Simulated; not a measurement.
Method: DFT PBE, scalar-relativistic, plane waves, PAW. All cells share a 420 eV cutoff and Γ-centred k meshes spaced at most about 0.3 Å⁻¹ (about 0.25 or finer for metals, 2π included). No spin polarisation.

Each guess is relaxed in cell and atoms at zero pressure, on a coarse mesh first where it starts far from rest and then on a converged one. The steps can't lower the symmetry of the start, but it can rise. Energies are static (0 K, no zero-point motion).

This guess for ZrSe₃ isn't its lowest structure:

```cif
data_structure
_symmetry_space_group_name_H-M 'P 1'
_symmetry_Int_Tables_number 1
_cell_length_a 5.3942
_cell_length_b 5.3942
_cell_length_c 5.3942
_cell_angle_alpha 60.000
_cell_angle_beta 60.000
_cell_angle_gamma 60.000
_cell_volume 110.99
loop_
_atom_site_label
_atom_site_type_symbol
_atom_site_fract_x
_atom_site_fract_y
_atom_site_fract_z
_atom_site_occupancy
Zr1 Zr 0.50000 0.50000 0.50000 1
Se1 Se 0.75000 0.75000 0.75000 1
Se2 Se 0.25000 0.25000 0.25000 1
Se3 Se 0.00000 0.00000 0.00000 1
```

Question: What does it relax into?

Answer: Fm-3m at 27.7 Å³/atom → Fm-3m (BiF3 (D0_3) type) at 20.1 Å³/atom. Conventional cell: a = 6.855 Å. Around Zr lie 8 Se at 2.97 Å and 6 Se at 3.43 Å; Se on a site of symmetry -43m has 4 Se at 2.97 Å, 4 Zr at 2.97 Å and 6 Se at 3.43 Å; Se on a site of symmetry m-3m is surrounded by 8 Se at 2.97 Å and 6 Zr at 3.43 Å.

```
Zr Se
1.0
     0.00000    3.42764    3.42764
     3.42764    0.00000    3.42764
     3.42764    3.42764    0.00000
Zr Se
1 3
Direct
  0.50000 0.50000 0.50000
  0.75000 0.75000 0.75000
  0.25000 0.25000 0.25000
  0.00000 0.00000 0.00000
```

Question: Compare it with the lowest ZrSe₃ structure at this level.

Answer: It lies 0.76 eV/atom above the lowest of the 9 forms computed, a structure that the Crystallography Open Database (COD) lists. Space group P2_1/m (No. 11), monoclinic, a = 5.484 Å, b = 3.780 Å, c = 10.286 Å, β = 97.1°. Zr has 8 Se at 2.75–2.91 Å; Se on its first site has 1 Se at 2.37 Å and 2 Zr at 2.76 Å; Se on its second site has 1 Se at 2.37 Å and 2 Zr at 2.76 Å; Se on its third site has 4 Zr at 2.75–2.91 Å. That form has 26.5 Å³/atom and a gap of 0.45 eV on its mesh; the guess's end has none. Counting Se atoms around Zr (those within 1.25 times the shortest such distance or 1.15 times the sum of covalent radii; a plus sign parts nearer from farther groups), the guess's end has Zr 8+6 and the lowest form has Zr 8. The lowest form holds Se–Se pairs (shortest 2.37 Å); in the guess's end the shortest Se–Se distance is 2.97 Å.

Weakly bound directions are ill-defined at this level, which has no dispersion term (P2_1/m), and this can change margins and order among such cells. Kohn–Sham gaps at this level usually fall short of measured ones. Some candidate types were left out of the draw beforehand, so a known form may be missing.
